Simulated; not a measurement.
The system is Li2S.

```
S Li
1.0
     0.00000    2.84450    2.84450
     2.84450    0.00000    2.84450
     2.84450    2.84450    0.00000
S Li
1 2
Cartesian
  0.0000 0.0000 0.0000
  4.2668 4.2668 4.2668
  1.4223 1.4223 1.4223
```

Below is the output of the program for this cell. Logs are shortened: lines on timing, memory, paths and dates and some standing lists are left out, and cuts for length are marked.

```text
Warning: RAYON_NUM_THREADS=2 ignored (pool sized by the plan → 2); use --threads N
Engine: dft, aarch64-unknown-linux-gnu
Pseudopotentials: kind: paw
Pseudopotential: S, paw, valence charge 6, recommended cutoff 420 eV (normal), S.paw
Pseudopotential: Li, paw, valence charge 3, recommended cutoff 420 eV (normal), Li.paw
Functional definition: PBEsol
  exchange = pbesol_x
  correlation = pbesol_c
Crystal: 3 atoms, lattice volume = 46.031 Å³
Basis set: ecut = 420 eV, 893 PW (Γ), exchange–correlation on 54×54×54 points (8 copies of the dense FFT grid, shifted against one another)
Bands: 10, of which v1, the nominal top of the filled ones, is band 6 counted from 1 (5 counted from 0)
Symmetry: 48 space group operations
Space group: Fm-3m (ITA 225), of the structure as read, at distance tolerance 3.6e-5 Å
k-points: 29 of 512
Non-local potential: S, projectors of the file, l = 0: 2, l = 1: 2, l = 2: 2
Non-local potential: Li, projectors of the file, l = 0: 3, l = 1: 2, l = 2: 1
PAW form: soft (Blöchl's): semilocal exchange-correlation on the pseudo side does not see the compensation charge
PAW frozen core: S, regenerated for the run's functional, and the local potential with it (the file was generated under x = pbe(κ = 0.804, μ = 0.2195149727645171), c = pbe(β = 0.06672455060314922))
PAW one-centre angular grid: S, 110 points (default); XC on 64 Gauss nodes
PAW one-centre angular grid: Li, 110 points (default); XC on 64 Gauss nodes
Initial density: superposition of atomic densities (neutral atoms: chi_scale 0, normalization atom), corrected by the library's trained network
Initial wavefunctions: pseudopotential atomic-orbital guess
Functional: x = pbesol(κ = 0.804, μ = 0.12345679012345678), c = pbesol(β = 0.046)
SCF iter   1: F=—  HF=-1294.963115 eV  |F-HF|=—  |Δ(HF+E_count)|=         —  Δρ=3.11e-3  dr2=6.51e-3  ethr=1.77e-3  ⟨swp⟩=5.2  Hψ=1815  notcnv=0
preconditioner: auto → none  [insulator: Δε(μ)=3.159 eV  Ē_g=10.811 eV  σ=0.020 eV  W_gap=1.00  n_scr=8 (ndim 8)  ℏωp=15.5 eV  f_vac=0.002  D(μ)=0.00/eV (n_scr^D=0)  ε∞_Penn≈3.1]
SCF iter   2: F=—  HF=-1294.959699 eV  |F-HF|=—  |Δ(HF+E_count)|=   3.42e-3  Δρ=9.94e-4  dr2=2.24e-4  ethr=5.42e-5  ⟨swp⟩=2.8  Hψ=742  notcnv=0
SCF iter   3: F=—  HF=-1294.959512 eV  |F-HF|=—  |Δ(HF+E_count)|=   1.87e-4  Δρ=2.93e-4  dr2=3.32e-5  ethr=1.87e-6  ⟨swp⟩=2.0  Hψ=454  notcnv=0
SCF iter   4: F=—  HF=-1294.959446 eV  |F-HF|=—  |Δ(HF+E_count)|=   6.60e-5  Δρ=4.81e-5  dr2=6.05e-7  ethr=2.77e-7  ⟨swp⟩=3.0  Hψ=461  notcnv=0
iter 5 did not close the SCF: its close was put off for the readings that it lacked (scf_convergence_deferred on its scf_iter line)
SCF iter   5: F=-1294.959446 eV  HF=-1294.959446 eV  |F-HF|=2.76e-8  |Δ(HF+E_count)|=   3.27e-7  Δρ=6.81e-6  dr2=3.67e-8  ethr=5.04e-9  ⟨swp⟩=2.8  Hψ=429  notcnv=0
SCF iter   6: F=-1294.959446 eV  HF=-1294.959446 eV  |F-HF|=2.25e-11  |Δ(HF+E_count)|=   1.15e-8  Δρ=5.74e-7  dr2=1.25e-10  ethr=3.06e-10  ⟨swp⟩=5.0  Hψ=1411  notcnv=0
SCF 1 converged in 6 iterations: F = -1294.959446 eV  dr2 = 1.25e-10
  greatest PAW one-centre occupation: 1.000 electrons in one spin orbital (limit 2), on the Li atom at site 2 (counted from 0), in its partial waves of l = 0
SCF converged after 6 iterations
Free energy (F): -1294.959446 eV
Harris-Foulkes:  -1294.959446 eV  (|F-HF|=2.25e-11)
Internal energy: -1294.959446 eV  (E = F + TS)
E sigma→0 (E₀):  -1294.959446 eV
Fermi energy:    3.924534 eV
--- Per-component energies (eV) ---
  E_band       = -175.718781
  E_kinetic    = 152.317439
  E_local      = -367.191786  (includes V_loc(G=0)·N_el)
  E_nonlocal   = -37.790885
  E_hartree    = 111.057744
  E_xc         = -118.679216
  E_vxc        = -116.681049  (∫ρ·V_xc dr)
  E_paw        = -623.504344  (= ΣΔE_a)
  E_vpaw       = -28.487995  (= ΣTr[D̂ρ^β])
  E_aug_tail   = 0.000054  (compensation charges beyond the density's cutoff)
  E_ewald      = -411.230403
  E_core_change = 0.061949  (= ΣΔE_core)
  E_smearing   = -0.000000  (= −TS)
  E_closure    = -0.000000  (closes the sum)
  Σ components = -1294.959446   (vs F -1294.959446, Δ=0.00e0)
--- Forces (eV/Å), atoms counted from 1 ---
  atom   1  S     -0.00000000     0.00000000    -0.00000000
  atom   2  Li    -0.00000000    -0.00000000    -0.00000000
  atom   3  Li    -0.00000000    -0.00000000     0.00000000
  max |Σ_I F_I| component: 3.24e-17 eV/Å
--- Stress (GPa, compression-positive) ---
       -0.731448       0.000000      -0.000000
        0.000000      -0.731448       0.000000
       -0.000000       0.000000      -0.731448
  P = ⅓ Tr σ = -0.7314 GPa (-7.314 kbar)
--- Band table (eV; the first three rows and the last of 29) ---
  k-point 0: bands = ["-41.1911", "-41.1447", "-8.7154", "2.3160", "2.3160", "2.3160", "6.4379", "8.4490", "8.4490", "8.4490"]
  k-point 1: bands = ["-41.1892", "-41.1464", "-8.6578", "1.7002", "2.2260", "2.2260", "6.8800", "8.6858", "8.6858", "8.8041"]
  k-point 2: bands = ["-41.1838", "-41.1511", "-8.5098", "0.5852", "2.0316", "2.0316", "7.5630", "9.0073", "9.0073", "9.6391"]
  k-point 28: bands = ["-41.1667", "-41.1667", "-8.1340", "0.4548", "0.4548", "0.5053", "7.6517", "9.4937", "11.1256", "11.1256"]
```

Task: What input gives this log?

Result: Single point with PBEsol, no spin polarisation. The files as run (others can give the same):

input.yaml
```yaml
crystal:
  lattice:
    - [0.0, 2.8445, 2.8445]
    - [2.8445, 0.0, 2.8445]
    - [2.8445, 2.8445, 0.0]
  atoms:
    - { symbol: S, position: [0.0, 0.0, 0.0] }
    - { symbol: Li, position: [0.75, 0.75, 0.75] }
    - { symbol: Li, position: [0.25, 0.25, 0.25] }
hamiltonian:
  xc: pbesol
  pseudopotentials: { kind: paw }
kpoints:
  mp_grid: { grid: [8, 8, 8] }
scf:
  occupations: { method: gaussian, width: 0.02 }
output:
  forces: true
  stress: true
  eigenvalues: true
  write_density: true
  write_potential: true
  elf: true
  volumetric_format: npy
```

Potentials or basis: built-in PAW.
Launch:
```bash
$ dft run input.yaml --threads 2 --pin off --max-ram 5632MiB --backend cpu --events-out ev --progress --plain --runs-dir out
```

Caveat: the PAW data sets come from PBE, with cores solved anew for the run's functional, which leaves a small shift of forces and pressure.

Time and hardware: a run of the PBEsol single point behind this (3 atoms in its input) took 0.6 s of wall time on 2 threads of Intel Xeon Platinum 8488C (Sapphire Rapids), with a peak memory of 0.36 GiB. The host was shared, and the program was a development build.
